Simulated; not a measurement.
## Energy landscape near a ZrNb structure

Method: DFT PBE, scalar-relativistic, plane waves, PAW.

Plane waves to 420 eV, a k mesh through Γ of 14×14×10 on the computed 2-atom cell and Gaussian smearing (0.10 eV); no spin polarisation.

Reference cell:

```yaml
crystal:
  lattice:
    - [1.72019, -2.43956, 0.00000]
    - [1.72019, 2.43956, 0.00000]
    - [0.00000, 0.00000, 4.86949]
  atoms:
    - { symbol: Zr, position: [0.50000, 0.50000, 0.50000] }
    - { symbol: Nb, position: [0.00000, 0.00000, 0.00000] }
```

Each variant moves atoms of this cell by the vectors given, if any (Å), and then applies a symmetric strain (tensor components, Cartesian axes). The reference cell isn't relaxed at this level. Energies are per atom at zero smearing, counted from the lowest variant. Pressure is positive in compression.

1. strain (xx yy zz yz xz xy, %) -4.89 0.40 -6.30 0.00 0.00 0.00
2. strain (xx yy zz yz xz xy, %) -6.35 1.22 -3.21 0.00 0.00 0.00
3. strain (xx yy zz yz xz xy, %) -2.47 -3.25 -5.86 0.00 0.00 0.00
4. strain (xx yy zz yz xz xy, %) 4.70 8.28 1.64 0.00 6.00 0.00

```tsv
result	ΔE (meV/atom)	P (GPa)
A	34.6	14.55
B	42.4	15.75
C	102.9	-13.78
D	0.0	10.56
```

**Question.** Which variant gave which result?

**Answer.** A is 1, B is 3, C is 4, D is 2. The pressure falls as the cell grows: from the smallest volume to the largest the variants are 3, 1, 2, 4.

Run times: 4 timed runs behind this (PBE single point; inputs of 2 atoms) took 9.1 to 14 s of wall time each, on one thread (processor not recorded). The program was a development build.
